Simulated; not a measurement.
BaSrO$_{2}$ (R-3m), a sublattice moved along a line

These are results of DFT LDA, scalar-relativistic, plane waves, PAW, not measurements. The runs took a 420 eV cutoff, a Γ-centred 6×6×6 mesh and Gaussian smearing (0.05 eV). No spin polarisation. Energies are free energies at this smearing, counted from the undisturbed cell; pressure is positive in compression.

Zero of the scan (as given, not relaxed at this level; it stands at -6.9 GPa, and it needn't be the usual structure):

```
CELL_PARAMETERS angstrom
1.91058 1.10307 6.25699
-1.91058 1.10307 6.25699
0.00000 -2.20615 6.25699
ATOMIC_POSITIONS crystal
Ba 0.00000 0.00000 0.00000
Sr 0.50000 0.50000 0.50000
O 0.75550 0.75550 0.75550
O 0.24450 0.24450 0.24450
```

Every Ba atom is moved by x along the Cartesian unit vector (0.707, 0.707, 0.000); the cell and all other atoms stay fixed.

```tsv
x (Å)	ΔE (meV/cell)
-0.1000	4.3
-0.0500	1.0
0.0000	0.0
0.0750	2.4
```

Cost: 4 runs of about 0.89 core-minutes in all, on Intel Xeon Platinum 8375C (Ice Lake) (shared hosts).